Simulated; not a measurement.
Two states of KMnP

```
Mn K P
1.0
     4.32330    0.00000    0.00000
     0.00000    4.32330    0.00000
     0.00000    0.00000    7.75463
Mn K P
2 2 2
Direct
  0.00000 0.00000 0.00000
  0.50000 0.50000 0.00000
  0.50000 0.00000 0.64400
  0.00000 0.50000 0.35600
  0.50000 0.00000 0.18800
  0.00000 0.50000 0.81200
```

Single point with LDA. Cutoff 420 eV, PAW datasets, 4×4×3 Γ-centred k mesh, fermi-dirac filling (width 0.1 eV).

State A: Mn1 along (0.00, 0.00, 1.00), Mn2 along (0.00, 0.00, -1.00) (spinors with spin-orbit coupling). State B: Mn1 along (0.00, 0.00, 1.00), Mn2 along (0.00, 0.00, 1.00) (spinors with spin-orbit coupling).

Question: Which state is lower, and how do they differ?

Answer: State A is lower by 140.7 meV an atom at zero smearing; in free energy at this smearing B lies +129.9 meV an atom from A.

| state | free energy (meV/atom) | largest moment in a small sphere (μB) | net moment (μB/cell) | gap on mesh (eV) | pressure (GPa) | largest force (eV/Å) |
| --- | --- | --- | --- | --- | --- | --- |
| A | 0.0 | 3.50 | 0.00 | 0.65 | -8.8 | 1.58 |
| B | 129.9 | 3.53 | 8.36 | metal | -7.6 | 1.51 |

Origin: a database entry at a rescaled volume. Caveats: atoms or cell far from equilibrium; the SCF threshold is loose for a stress; the k mesh is coarse if the cell is a metal.

Run times: of two timed runs behind this (inputs of 6 atoms), the shorter needed 48 s of wall time and the longer 87 s, on 2 threads (processor not recorded). The program was a development build.
